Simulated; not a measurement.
Ca on a Ga site in GaP

All numbers are calculated (PBE, collinear spin where a state has unpaired electrons to hold, no spin-orbit coupling; PAW set soft_2, 420 eV, k-mesh 2×2×2 shifted by half a step), not measured.

The relaxed host crystal (Kohn–Sham gap 1.58 eV over the whole zone):

```cif
data_structure
_symmetry_space_group_name_H-M 'P 1'
_symmetry_Int_Tables_number 1
_cell_length_a 3.8927
_cell_length_b 3.8927
_cell_length_c 3.8927
_cell_angle_alpha 60.000
_cell_angle_beta 60.000
_cell_angle_gamma 60.000
_cell_volume 41.71
loop_
_atom_site_label
_atom_site_type_symbol
_atom_site_fract_x
_atom_site_fract_y
_atom_site_fract_z
_atom_site_occupancy
Ga1 Ga 0.00000 0.00000 0.00000 1
P1 P 0.25000 0.25000 0.25000 1
```

Supercell of 32 atoms, rows of the matrix [[1,1,-3],[1,1,1],[1,-3,1]] times the cell vectors; Ca on a Ga site at (0.000, 0.000, 0.000) in fractions of the cell above. Atoms are relaxed at the host's cell; charged cells sit in a uniform background.

Distances from the Ca atom (Å), by shell of the perfect crystal:

| shell | perfect crystal | charge 0 | charge -1 |
| --- | --- | --- | --- |
| 4 P | 2.38 | 2.68 | 2.65 |

```csv
charge,moment of the cell (μB),moment on Ca (μB),gap of the cell on the mesh (eV),carriers
0,1.00,0.04,0.00,in a band of the host or near its edge
-1,0.00,0.00,1.94,none in the bands
```

On this mesh the host's own supercell has a gap of 2.30 eV.

At charge 0 a carrier lies in a band of the host or at its edge (levels aligned by the semicore states), so it isn't shown to be bound to the defect (semilocal functionals spread carriers too far and can miss a bound one), and no level is taken from that state.

Q: Which charge does the defect take as the Fermi level crosses the gap?

A: No transition between neighbouring charges can be given. Lowest charge for a Fermi level at mid gap: -1, at the conduction band bottom: -1 (among the charges 0, -1). With the Fermi level at the valence band top the state -1 costs 1.22 eV, and 0.43 eV with the Fermi level at mid gap, which lies 0.79 eV above the valence band top; atoms are taken from and to the elements' standard states.

No formation energy is given for the neutral state, since the neutral cell holds a carrier in a band.

Caveats: semilocal functionals make gaps too small, which shifts levels too; small supercell, so energies and levels can be off by tenths of an eV; the atoms kept the symmetry of the start, so a distorted state could lie lower; the program doubts the potential alignment, as is usual in cells this small.

Calcium brings one valence electron fewer than the gallium it replaces, so it acts as a single acceptor. The neutral cell's moment of 1.00 μB, with only 0.04 μB on Ca, fits a hole in valence states of mainly P 3p character, since the filled Ca states lie too deep to hold it. Filling that hole leaves a closed-shell Ca²⁺ in the negative cell.

The neighbouring P atoms move out from 2.38 to 2.68 Å in the neutral cell and to 2.65 Å in the negative one. Ionic size therefore governs the relaxation far more than charge does. Even so, the Ca–P contacts remain short compared with those in calcium phosphides, which suggests that the surrounding lattice keeps the site compressed and that strain adds to the cost of incorporation.

The fall from 1.22 to 0.43 eV as the Fermi level rises to mid gap is the usual behaviour of an ionised acceptor. It doesn't establish easy doping, because calcium phosphide formation would hold the calcium chemical potential below that of the metal and raise these energies.

Timing: 6 of the runs behind this took 1.5 s to 1.8 min of wall time each (median 8.5 s), on 8 threads of Arm Neoverse N1. Among them: PBE cell relaxation (2 atoms), 2.7 s; PBE single point (32 atoms), 7.3 s; PBE phonon run, 9.7 s; PBE relaxation (2 runs, 32 atoms), 40 s to 1.8 min each. Launch command: `dft run input.yaml --threads 8 --pin off --max-ram 16384MiB --backend cpu --events-out ev --progress --plain --runs-dir out`. The times give a sense of scale, and aren't a controlled comparison. The machines were shared, so the times are rough. The program was a development build.
